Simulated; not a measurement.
BaIn2Te4 — In-115 NMR of the central transition

Cell: an entry of the Crystallography Open Database (COD), its atoms then relaxed with PBE in this cell.

```cif
data_BaIn2Te4
_symmetry_space_group_name_H-M 'Cccm'
_symmetry_Int_Tables_number 66
_cell_length_a 6.7400
_cell_length_b 11.6210
_cell_length_c 11.6340
_cell_angle_alpha 90.000
_cell_angle_beta 90.000
_cell_angle_gamma 90.000
loop_
_atom_site_label
_atom_site_type_symbol
_atom_site_symmetry_multiplicity
_atom_site_Wyckoff_symbol
_atom_site_fract_x
_atom_site_fract_y
_atom_site_fract_z
Ba Ba 4 b 0.5000 0.0000 0.7500
In In 8 l 0.5002 0.7484 0.5000
Te7 Te 8 l 0.7535 0.9426 0.5000
Te11 Te 8 k 0.2500 0.2500 0.8079
```

One atom of each set is listed; the run and its k-mesh use a cell of 14 atoms with edges of 6.72, 6.72, 11.63 Å.

Method: Kohn–Sham DFT, PBE, plane waves and PAW, scalar-relativistic, 420 eV cutoff, Γ-centred 5×5×3 k-points, Fermi–Dirac smearing 0.02 eV.

In-115 has I = 9/2 and Q = 772.0 mb (Pyykkö 2018); at 35.2 T its Larmor frequency is ν₀ = 330.4 MHz (from the bare nuclear moment; shielding lowers the observed one by a per cent or two). Only the quadrupole interaction is simulated: positions count from each site's isotropic chemical shift, and J coupling is left out, as are shift anisotropy and dipolar coupling, which fast spinning averages.

(1) Simulate the second-order pattern (fast magic-angle spinning, Gaussian broadening 0.2 kHz) of site In (4 Te at 2.77–2.83 Å).

## Answers

(1) The calculation gives C_Q = 21.9 MHz and η = 0.11, so ν_Q = 0.914 MHz and the centre of gravity lies at -6.15 ppm (-2.03 kHz).

```json
{"offset (kHz)": "-5.261", "height": "0"}
{"offset (kHz)": "-5.046", "height": "4"}
{"offset (kHz)": "-4.831", "height": "7"}
{"offset (kHz)": "-4.616", "height": "7"}
{"offset (kHz)": "-4.401", "height": "7"}
{"offset (kHz)": "-4.187", "height": "7"}
{"offset (kHz)": "-3.972", "height": "8"}
{"offset (kHz)": "-3.757", "height": "8"}
{"offset (kHz)": "-3.542", "height": "9"}
{"offset (kHz)": "-3.327", "height": "35"}
{"offset (kHz)": "-3.112", "height": "81"}
{"offset (kHz)": "-2.897", "height": "76"}
{"offset (kHz)": "-2.682", "height": "57"}
{"offset (kHz)": "-2.468", "height": "51"}
{"offset (kHz)": "-2.253", "height": "48"}
{"offset (kHz)": "-2.038", "height": "48"}
{"offset (kHz)": "-1.823", "height": "49"}
{"offset (kHz)": "-1.608", "height": "52"}
{"offset (kHz)": "-1.393", "height": "57"}
{"offset (kHz)": "-1.178", "height": "70"}
{"offset (kHz)": "-0.963", "height": "100"}
{"offset (kHz)": "-0.749", "height": "88"}
{"offset (kHz)": "-0.534", "height": "28"}
{"offset (kHz)": "-0.319", "height": "1"}
```

At this cell the PBE pressure is 6 GPa, so with PBE the cell would grow if it were relaxed. Without spin–orbit coupling the gradients at and beside Te can be off by some per cent, at some sites by more. With a gap of 0.4 eV on this mesh, the gradients can still move by some per cent as the k-mesh gets denser.

Time and hardware: a run of the calculation behind this (14 atoms in its input) took 3 min of wall time on one thread of Intel Xeon Platinum 8488C (Sapphire Rapids), with a peak memory of 1.3 GiB. Launch command: `dft run input.yaml --threads 1 --pin off --max-ram 3072MiB --backend cpu --events-out ev --progress --plain --runs-dir out`. The host was shared with other jobs. The program was a development build.
